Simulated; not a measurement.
## Ga on an Al site in AlGaN2

The calculation used an electronic-structure code, DFT PBE, scalar-relativistic, plane waves, PAW. (420 eV cutoff, 2×2×2 k-mesh, shifted by half a step, Gaussian smearing of 0.01 eV, collinear spin in charge +1, -1 alone)

Host crystal, relaxed:

```
Al Ga N
1.0
     3.16827    0.00000    0.00000
     0.00000    3.16827    0.00000
     0.00000    0.00000    4.46314
Al Ga N
1 1 2
Direct
  0.50000 0.50000 0.50000
  0.00000 0.00000 0.00000
  0.50000 0.00000 0.73827
  0.00000 0.50000 0.26173
```

Supercell of 32 atoms, rows in host cell vectors: -2 0 -1; 2 0 -1; 0 -2 1. Atoms relax at the host's cell, keeping the symmetry that the supercell leaves at the site. The cell is small, so energies carry finite-size errors of tenths of an eV. The host's Kohn–Sham gap is 2.65 eV. Atoms are taken from and returned to the elements' standard states. Charged cells are corrected for image charges with the computed static dielectric tensor (mean 9.6) and aligned with the host's potential at far atoms (alignment terms reach 0.27 eV; the program doubts the alignment in some charges, where it is up to 0.27 eV). No band-filling term is added, and the Fermi level counts from the host's valence band top.

Defect: Ga on an Al site at (0.500, 0.500, 0.500) of the host cell.

(1) What is the formation energy of the neutral defect?

(2) Does the neutral defect carry a moment, and how do its surroundings relax?

(3) Charges +1, 0, -1 were computed. Which is stable where in the gap?

## Answers

(1) 1.83 eV.

(2) The neutral run had no spin polarisation, so a moment wasn't tested. The nearest neighbours before are 4 N at 1.91 Å; after relaxation the atoms near the site are 4 N at 1.96 Å; the largest move is 0.06 Å.

(3) Among the charges computed the stable one is 0 at the valence band top and stays so across the gap. In charge +1, -1 the extra carrier would gain by moving to a band edge of the host, so it isn't bound in the gap. In charge +1, -1 the cell has partly filled bands: a level of the defect may be part filled, the carrier may sit in the host's bands, or levels may cross between the k points, so transitions that involve it are doubtful. Levels between neighbouring charges: (+1/0) -0.59 eV, (0/-1) 4.04 eV.

Cost: 7 of the runs behind this took 1.9 to 65 s of wall time each (median 28 s), on 1 to 4 threads of Arm Neoverse N1 or Arm Neoverse V1 (where recorded). Of these: PBE single point, 12 s on 4 threads; PBE relaxation (3 runs), 30 to 65 s each on 4 threads. Launch command of the longest: `dft run input.yaml --threads 4 --pin off --max-ram 6144MiB --backend cpu --events-out ev --progress --plain --runs-dir out`. The times give a sense of scale, and aren't a controlled comparison. Some machines were shared, and the program was a development build.
